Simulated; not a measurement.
# LuBi$_{2}$BrO$_{4}$: settings compared

The input file (plane waves):

```yaml
crystal:
  lattice:
    - [3.842147, 0.0, 0.0]
    - [0.0, 3.842147, 0.0]
    - [0.0, 0.0, 9.123198]
  atoms:
    - { symbol: Lu, position: [0.0, 0.0, 0.0] }
    - { symbol: Bi, position: [0.5, 0.5, 0.7293] }
    - { symbol: Bi, position: [0.5, 0.5, 0.2707] }
    - { symbol: O, position: [0.5, 0.0, 0.854] }
    - { symbol: O, position: [0.0, 0.5, 0.854] }
    - { symbol: O, position: [0.5, 0.0, 0.146] }
    - { symbol: O, position: [0.0, 0.5, 0.146] }
    - { symbol: Br, position: [0.0, 0.0, 0.5] }
  symmetry: { tolerance: 0.0003 }
kpoints:
  mp_grid: { grid: [5, 5, 2], shift: [0, 0, 0] }
magnetization:
  spin_polarized: false
scf:
  occupations: { method: fermi_dirac }
hamiltonian:
  pseudopotentials: { kind: paw }
  xc: pbe
basis:
  ecutwfc: 420
output:
  forces: true
  stress: true
  eigenvalues: true
relax:
  max_steps: 40
  cell: {}
```

Launch command:

```bash
dft run input.yaml --threads 1 --pin off --max-ram 2560MiB --backend cpu --events-out ev --progress --plain --runs-dir out
```

Origin of the cell: a database entry, scaled a little.

The smearing width isn't typed, so it takes its default of 0.1 eV.

Output of this run (shortened):

```
SCF iter   1: F=—  HF=-44584.037801 eV  Δρ=1.18e-3  dr2=1.03e-3  defer=1
SCF iter   2: F=—  HF=-44584.036794 eV  Δρ=6.35e-4  dr2=3.34e-4  defer=1
SCF iter   3: F=—  HF=-44584.037152 eV  Δρ=2.88e-4  dr2=1.05e-4  defer=1
SCF iter   4: F=—  HF=-44584.037143 eV  Δρ=9.16e-5  dr2=1.50e-5  defer=1
SCF iter   5: F=—  HF=-44584.037174 eV  Δρ=5.47e-5  dr2=3.12e-6  defer=1
SCF iter   6: F=—  HF=-44584.037175 eV  Δρ=3.73e-5  dr2=1.53e-6  defer=1
SCF iter   7: F=-44584.037176 eV  HF=-44584.037176 eV  Δρ=6.20e-6  dr2=3.49e-8
relax step   1: F+E_penalty+E_count = -44584.037176 eV  Δ(F+E_penalty+E_count) = +0.000e0 eV  max|allowed force component| = 1.321e-1 eV/Å  Δτ_max = 0.0000 Å  P = +3.915 GPa  Ω = 134.678 Å³ […]
relax step   2: F+E_penalty+E_count = -44584.071837 eV  Δ(F+E_penalty+E_count) = -3.466e-2 eV  max|allowed force component| = 1.332e-1 eV/Å  Δτ_max = 0.0542 Å  P = -1.133 GPa  Ω = 142.760 Å³ […]
relax step   3: F+E_penalty+E_count = -44584.086417 eV  Δ(F+E_penalty+E_count) = -1.458e-2 eV  max|allowed force component| = 9.077e-2 eV/Å  Δτ_max = 0.0212 Å  P = -0.241 GPa  Ω = 140.852 Å³ […]
relax step   4: F+E_penalty+E_count = -44584.088080 eV  Δ(F+E_penalty+E_count) = -1.663e-3 eV  max|allowed force component| = 2.926e-2 eV/Å  Δτ_max = 0.0076 Å  P = +0.089 GPa  Ω = 140.639 Å³ […]
relax step   5: F+E_penalty+E_count = -44584.088074 eV  Δ(F+E_penalty+E_count) = +5.726e-6 eV  max|allowed force component| = 1.444e-3 eV/Å  Δτ_max = 0.0025 Å  P = -0.008 GPa  Ω = 140.731 Å³ […]
relax step   6: F+E_penalty+E_count = -44584.106719 eV  Δ(F+E_penalty+E_count) = -1.864e-2 eV  max|allowed force component| = 1.905e-3 eV/Å  Δτ_max = 0.0000 Å  P = +0.189 GPa  Ω = 140.731 Å³  stress off target by 2.34e-1 GPa […]
relax step   7: F+E_penalty+E_count = -44584.106064 eV  Δ(F+E_penalty+E_count) = +6.548e-4 eV  max|allowed force component| = 2.201e-3 eV/Å  Δτ_max = 0.0045 Å  P = +0.022 GPa  Ω = 141.146 Å³ […]
relax step   8: F+E_penalty+E_count = -44584.107061 eV  Δ(F+E_penalty+E_count) = -9.972e-4 eV  max|allowed force component| = 2.178e-3 eV/Å  Δτ_max = 0.0000 Å  P = +0.026 GPa  Ω = 141.146 Å³  stress off target by 5.36e-2 GPa […]
relax step   9: F+E_penalty+E_count = -44584.106857 eV  Δ(F+E_penalty+E_count) = +2.046e-4 eV  max|allowed force component| = 1.812e-4 eV/Å  Δτ_max = 0.0013 Å  P = -0.000 GPa  Ω = 141.241 Å³ […]
relax step  10: F+E_penalty+E_count = -44584.107221 eV  Δ(F+E_penalty+E_count) = -3.644e-4 eV  max|allowed force component| = 2.096e-4 eV/Å  Δτ_max = 0.0000 Å  P = +0.001 GPa  Ω = 141.241 Å³  stress off target by 2.47e-3 GPa […]
SCF 10 converged in 6 iterations: F = -44584.107221 eV  dr2 = 1.95e-11
basis re-selected at this cell: Δ(F+E_penalty+E_count) = -3.644e-4 eV, ΔP = +0.001 GPa vs the last step (what re-selecting the basis moved, of the pressure what is left beyond the Pulay corre […]
SCF converged after 6 iterations
Free energy (F): -44584.107221 eV
Harris-Foulkes:  -44584.107221 eV  (|F-HF|=0.00e0)
Internal energy: -44584.107091 eV  (E = F + TS)
E sigma→0 (E₀):  -44584.107156 eV
Entropy (-TS):   -0.000129 eV (-0.016 meV/atom)
Fermi energy:    9.917542 eV
--- Per-component energies (eV) ---
  E_band       = -212.026427
  E_kinetic    = 1853.836781
  E_local      = -15559.503042  (includes V_loc(G=0)·N_el)
  E_nonlocal   = 1968.095478
  E_hartree    = 6464.880277
  E_xc         = -1082.468794
  E_vxc        = -1029.419300  (∫ρ·V_xc dr)
  E_paw        = -31580.158329  (= ΣΔE_a)
  E_vpaw       = -374.805957  (= ΣTr[D̂ρ^β])
  E_aug_tail   = 0.009018  (compensation charges beyond the density's cutoff)
  E_ewald      = -6648.798480
  E_smearing   = -0.000129  (= −TS)
  Σ components = -44584.107221   (vs F -44584.107221, Δ=0.00e0)
--- Forces (eV/Å), atoms counted from 1 ---
  atom   1  Lu     0.000000    -0.000000     0.000000
  atom   2  Bi     0.000000     0.000000     0.000210
  atom   3  Bi     0.000000     0.000000    -0.000210
  atom   4  O      0.000000     0.000000     0.000132
  atom   5  O      0.000000     0.000000     0.000132
  atom   6  O      0.000000     0.000000    -0.000132
  atom   7  O      0.000000     0.000000    -0.000132
  atom   8  Br    -0.000000     0.000000     0.000000
  max |Σ_I F_I| component: 0.0 eV/Å
--- Stress (GPa, compression-positive) ---
       -0.000315       0.000000       0.000000
        0.000000      -0.000315       0.000000
        0.000000       0.000000       0.002467
  P = ⅓ Tr σ = 0.0006 GPa (0.006 kbar)
--- Relaxed structure (7 steps of the walk, 7 accepted, 3 SCFs on fresh bases) ---
  F+E_penalty+E_count = -44584.107221 eV   max|allowed force component| = 2.096e-4 eV/Å   (the final SCF, on the basis selected at the relaxed cell)
  cell:  # Å, volume = 141.2409 Å³
    - [3.886845, 0.0, 0.0]
    - [0.0, 3.886845, 0.0]
    - [0.0, 0.0, 9.349021]
  atoms:
    - { symbol: Lu, position: [0.0, 0.0, -1.366e-19] }
    - { symbol: Bi, position: [0.5, 0.5, 0.734222] }
    - { symbol: Bi, position: [0.5, 0.5, 0.265778] }
    - { symbol: O, position: [0.5, 0.0, 0.855219] }
    - { symbol: O, position: [0.0, 0.5, 0.855219] }
    - { symbol: O, position: [0.5, 0.0, 0.144781] }
    - { symbol: O, position: [0.0, 0.5, 0.144781] }
    - { symbol: Br, position: [0.0, 0.0, 0.5] }
```

The same input was run again with these changes:

1. `crystal.symmetry` { tolerance: 0.0003 } → { detect: false }; `scf.mixing.preconditioner` default → ldos
2. `scf.initial_density.chi_scale` default → 0.3
3. `scf.initial_density.chi_scale` default → 0.1
4. `scf.occupations` { method: fermi_dirac } → default; `scf.max_iter` default → 80

```tsv
run	end	SCF iterations	volume (Å³/atom)	max force component (eV/Å)	moment (μB)	ΔE(σ→0) (meV/atom)
base	converged	66	17.66	0.000	–	0
1	converged	66	17.65	0.009	–	0.02
2	converged	74	17.66	0.000	–	0.00
3	converged	70	17.66	0.000	–	0.00
4	input refused	0	–	–	–	–
```

Energies are compared only where functional, datasets, charge and starting cell are the same.

Caveats of the base run: no spin-orbit coupling, though heavy elements are present; the relaxation held the start's symmetry, so the end may be a saddle point.

Run 1: the displaced walk ended near the symmetry of the start; the program displaced the start to leave a saddle point.

Time of the base run: 76 s on 1 thread of Arm Neoverse V1, with other jobs on the host, peak memory 0.45 GiB, from the program's own first density.
